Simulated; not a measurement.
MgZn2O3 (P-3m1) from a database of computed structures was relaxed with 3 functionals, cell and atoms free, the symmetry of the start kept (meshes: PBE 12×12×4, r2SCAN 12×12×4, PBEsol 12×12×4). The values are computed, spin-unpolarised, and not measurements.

The PBE result:
Space group P-3m1 (No. 164). a = 3.048 Å, b = 3.048 Å, c = 7.438 Å, α = 90.00°, β = 90.00°, γ = 120.00°

| atom | site | symmetry | x | y | z |
| --- | --- | --- | --- | --- | --- |
| Mg | 1a | -3m. | 0.0000 | 0.0000 | 0.0000 |
| Zn | 2d | 3m. | 0.3333 | 0.6667 | 0.6686 |
| O | 2d | 3m. | 0.3333 | 0.6667 | 0.1605 |
| O | 1b | -3m. | 0.0000 | 0.0000 | 0.5000 |

It is trigonal, P-3m1 (No. 164); conventional cell a = 3.048 Å, c = 7.438 Å, 9.97 Å³ an atom. Around Mg lie 6 O at 2.13 Å; around Zn lie 6 O at 2.16–2.17 Å; around O lie 3 Mg at 2.13 Å and 3 Zn at 2.17 Å; around O lie 6 Zn at 2.16 Å.

Problem. What lattice does r2SCAN give?

Solution. a = 3.006 Å, c = 7.343 Å; the volume differs by -4.0 % from PBE's. Mg has 6 O at 2.10 Å; Zn has 6 O at 2.13–2.14 Å; O has 3 Mg at 2.10 Å and 3 Zn at 2.14 Å (further sites aren't listed).

Problem. What lattice does PBEsol give?

Solution. a = 3.009 Å, c = 7.334 Å; the volume differs by -3.9 % from PBE's. Around Mg lie 6 O at 2.10 Å; around Zn lie 6 O at 2.13–2.14 Å; around O lie 3 Mg at 2.10 Å and 3 Zn at 2.14 Å (further sites aren't listed).

Problem. Held at the r2SCAN cell, what mean stress does PBE find, and does its sign point to its own minimum?

Solution. Yes. PBE +7.17 GPa, and its relaxed volume is +4.2 % from r2SCAN's. Compression counts positive, so a positive stress asks for a larger cell.

Wall time of the runs with 6 atoms in the input: PBE band structure, 3 s; PBE relaxation, 11 s; PBEsol relaxation, 13 s; r2SCAN relaxation, 18 s. They ran on 4 threads of Arm Neoverse V1. Launch command: `dft run input.yaml --threads 4 --pin off --max-ram 6451MiB --backend cpu --events-out ev --progress --plain --runs-dir out`. This isn't a like-for-like benchmark. The hosts were shared, so the times are rough. The program was a development build.
